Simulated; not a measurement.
Point defect: K on an O site in KNbO$_{3}$

Theory: DFT PBE, scalar-relativistic, plane waves, PAW. Settings: 420 eV cutoff, 2×2×2 k-mesh, Gaussian smearing of 0.01 eV, collinear spin.

Host crystal, relaxed:

```
K Nb O
1.0
     3.99308    0.00000    0.00000
     0.00000    3.99308    0.00000
     0.00000    0.00000    4.22059
K Nb O
1 1 3
Direct
  0.50000 0.50000 0.50650
  0.00000 0.00000 0.02429
  0.50000 0.00000 0.97260
  0.00000 0.50000 0.97260
  0.00000 0.00000 0.45881
```

Supercell of 40 atoms, rows in host cell vectors: 0 0 -2; 2 0 -1; 0 -2 -1. Atoms relax at the host's cell, keeping the symmetry that the supercell leaves at the site. The cell is small, so energies carry finite-size errors of tenths of an eV. The host's Kohn–Sham gap is 1.59 eV. Atoms are taken from and returned to the elements' standard states.

Starting moments were lost in some runs.

Defect: K on an O site set at (0.500, 0.000, 0.973) of the host cell. In charge 0 some atom moved by up to 1.2 Å, so the relaxed defect can differ in kind from the start. Before relaxation its nearest neighbours are 2 Nb at 2.01 Å.

```tsv
charge	E_f at the valence band top (eV)	moment (μB)	largest move (Å)	atoms near the site
0	8.46	0.22	1.24	2 O at 2.35 Å, 2 K at 2.64 Å, 1 O at 2.72 Å, 2 Nb at 2.78 Å, 4 O at 2.85 Å
```

Fractional moments come from partly filled bands of the small cell.

Run times: 5 of the runs behind this took 4.4 s to 14 min of wall time each (median 4.8 s), on 1 to 4 threads of Arm Neoverse V1 or Intel Xeon 6975P-C (Granite Rapids), where recorded. Of these: PBE single point, 4.4 s on 4 threads; PBE relaxation, 14 min on 4 threads. The times give a sense of scale, and aren't a controlled comparison. Some machines were shared, so the times are rough. The program was a development build.
